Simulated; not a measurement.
# Band structure of NbIr

```
CELL_PARAMETERS angstrom
2.84800 0.00000 0.00000
0.00000 2.84800 0.00000
0.00000 0.00000 3.86300
ATOMIC_POSITIONS crystal
Nb 0.50000 0.50000 0.50000
Ir 0.00000 0.00000 0.00000
```

Atoms are numbered in the order listed.

The geometry is COD entry 2310164, unchecked; take it as a test cell.

No spin–orbit coupling, which matters for the heavy atoms here.

Method: DFT, LDA, all-electron LAPW, scalar-relativistic.

The runs use a Γ-centred 14×14×11 k mesh, Fermi–Dirac smearing of 0.08 eV, basis error target 0.25 meV/atom, no spin polarisation.

Points in fractions of the reciprocal vectors of this cell: Γ (0, 0, 0), X (0, 0.5, 0), M (0.5, 0.5, 0), Z (0, 0, 0.5), R (0, 0.5, 0.5), A (0.5, 0.5, 0.5). The path joins them by straight lines in the order Γ–X–M–Γ–Z–R–A–Z–X; legs that retrace an earlier one aren't tabulated. Energies are in eV from the Fermi level.

Q: Is there a gap?

A: none: bands cross the Fermi level, a metal.

Q: List the levels between -14 and 8 eV at the symmetry points.

A: 
Γ: -8.51, -5.92, -5.52, -2.27 (×2), -0.98, -0.27, 1.48, 3.84, 4.43, 4.50 (×2)
X: -4.95, -3.47, -3.45, -3.25, -1.85, -1.78, -1.59, -1.03, 1.14, 2.67, 2.75, 7.06
M: -6.05, -5.95, -5.33 (×2), 1.39, 2.06, 2.92 (×2), 4.28, 4.32 (×2), 5.99
Z: -6.42, -4.69, -4.56, -2.51, -2.01, -1.33 (×2), -0.03, 0.91, 1.78 (×2), 3.95
R: -6.40, -5.50, -2.63, -2.62, -2.37, -0.48, 0.55, 1.32, 1.64, 3.56, 4.38, 4.50
A: -4.63, -3.65, -3.44 (×2), -2.14 (×2), -1.33, 1.40, 2.46, 6.00, 6.63

The run behind this (2 atoms in its input) needed 65 s of wall time on one thread of AMD EPYC 9R45 (Zen 5), with a peak memory of 1.1 GiB. Command: `dft run input.yaml --threads 1 --pin off --max-ram 3072MiB --backend cpu --events-out ev --progress --plain --runs-dir out`. The host was shared, so the time is rough. The program was a development build.
